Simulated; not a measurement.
A plane-wave DFT run (scalar-relativistic PAW potentials unless the input names others): input and command.

```yaml
crystal:
  lattice:
    - [3.0690866493, 0.0, 0.0]
    - [-1.5345433246, 2.6579070047, 0.0]
    - [0.0, 0.0, 5.035916534]
  atoms:
    - { symbol: Si, position: [0.3333333333, 0.6666666667, 0.004596652] }
    - { symbol: Si, position: [0.6666666667, 0.3333333333, 0.504596652] }
    - { symbol: C, position: [0.3333333333, 0.6666666667, 0.380403348] }
    - { symbol: C, position: [0.6666666667, 0.3333333333, 0.880403348] }
basis:
  ecutwfc: 420
kpoints:
  mp_grid: { grid: [12, 11, 7] }
hamiltonian:
  xc: pbe
scf:
  occupations: { method: fixed }
  max_iter: 80
output:
  forces: true
  eigenvalues: true
  stress: true
```

```bash
dft run input.yaml --threads 1 --pin off --max-ram 3072MiB --backend cpu --events-out ev --progress --plain --runs-dir out
```

Abridged log:
```
Warning: crystal.symmetry: narrowed to the stabiliser of the k-point mesh — unitary ops 12 → 2; excluded 10 operations that carry a point of the 12×11×7 mesh (shift [0, 0, 0]) off the mesh (the run samples exactly the mesh kpoints.mp_grid names, as under crystal.symmetry.detect: false, and its converged state has the mesh's symmetry, not the crystal's; ε∞, the Born charges and the force constants of a linear response (`dielectric:` by the response, `phonons.method: dfpt`) are averaged over those of the crystal's operations that the state keeps within a tolerance, where `mesh_tensors`, `unavera ...
Basis set: ecut = 420 eV, 785 PW (Γ), exchange–correlation on 48×48×72 points (8 copies of the dense FFT grid, shifted against one another)
Bands: 12, of which v1, the nominal top of the filled ones, is band 8 counted from 1 (7 counted from 0)
Symmetry: 2 space group operations
k-points: 268 of 924 (time reversal used)
SCF iter   1: F=—  HF=-1774.294880 eV  |F-HF|=—  |Δ(HF+E_count)|=         —  Δρ=2.53e-3  dr2=2.74e-3  ethr=1.77e-3  ⟨swp⟩=4.3  Hψ=18578  notcnv=0  defer=520
SCF iter   2: F=—  HF=-1774.294792 eV  |F-HF|=—  |Δ(HF+E_count)|=   8.84e-5  Δρ=9.06e-4  dr2=1.96e-4  ethr=1.71e-5  ⟨swp⟩=2.4  Hψ=8023  notcnv=0  defer=535
SCF iter   3: F=—  HF=-1774.294821 eV  |F-HF|=—  |Δ(HF+E_count)|=   2.94e-5  Δρ=3.95e-4  dr2=2.54e-5  ethr=1.23e-6  ⟨swp⟩=2.0  Hψ=4914  notcnv=0  defer=514
SCF iter   4: F=—  HF=-1774.294804 eV  |F-HF|=—  |Δ(HF+E_count)|=   1.68e-5  Δρ=7.09e-5  dr2=9.19e-7  ethr=1.59e-7  ⟨swp⟩=2.5  Hψ=5336  notcnv=0  defer=10
SCF iter   5: F=-1774.294806 eV  HF=-1774.294806 eV  |F-HF|=1.24e-8  |Δ(HF+E_count)|=   1.59e-6  Δρ=5.54e-6  dr2=4.83e-9  ethr=5.75e-9  ⟨swp⟩=2.1  Hψ=5341  notcnv=0  defer=95
SCF iter   6: F=-1774.294806 eV  HF=-1774.294806 eV  |F-HF|=2.09e-10  |Δ(HF+E_count)|=   1.35e-8  Δρ=7.94e-7  dr2=1.37e-10  ethr=3.02e-11  ⟨swp⟩=4.0  Hψ=16731  notcnv=0
SCF 1 converged in 6 iterations: F = -1774.294806 eV  dr2 = 1.37e-10
SCF converged after 6 iterations
Free energy (F): -1774.294806 eV
Harris-Foulkes:  -1774.294806 eV  (|F-HF|=2.09e-10)
Internal energy: -1774.294806 eV  (E = F + TS)
E sigma→0 (E₀):  -1774.294806 eV
Fermi energy:    9.720280 eV
--- Forces (eV/Å), atoms counted from 1 ---
  atom   1  Si     0.00002076    -0.00000482    -0.00048487
  atom   2  Si    -0.00002076     0.00000482    -0.00048487
  atom   3  C      0.00004041    -0.00000416     0.00048295
  atom   4  C     -0.00004041     0.00000416     0.00048295
--- Stress (GPa, compression-positive) ---
        5.004124      -0.000517       0.000000
       -0.000517       5.004549       0.000000
        0.000000       0.000000       4.996397
  P = ⅓ Tr σ = 5.0017 GPa (50.017 kbar)
```

One setting here is unusual or wrong in general: a mesh that breaks the symmetry (kpoints.mp_grid.grid: [12, 12, 6] → [12, 11, 7]). For this cell it did little harm to the result: the run converged in 6 SCF iterations with an energy at zero smearing 0.01 meV/atom above the reference's, pressure 5.00 GPa, largest force 0.000 eV/Å, gap on the mesh 2.31 eV. The program drops the symmetry operations that the mesh breaks, which leaves more k-points to solve, 268 here. A reference run on usual settings, whose relaxation ended at this geometry, converged, and the end of its own relaxation has pressure 5.00 GPa, largest force 0.000 eV/Å, gap on the mesh 2.27 eV (its cell was held, or driven to that pressure on purpose).

Time: 9 s on 1 thread of Intel(R) Xeon(R) Platinum 8375C CPU @ 2.90GHz (Ice Lake), on a shared host, peak memory 0.48 GiB.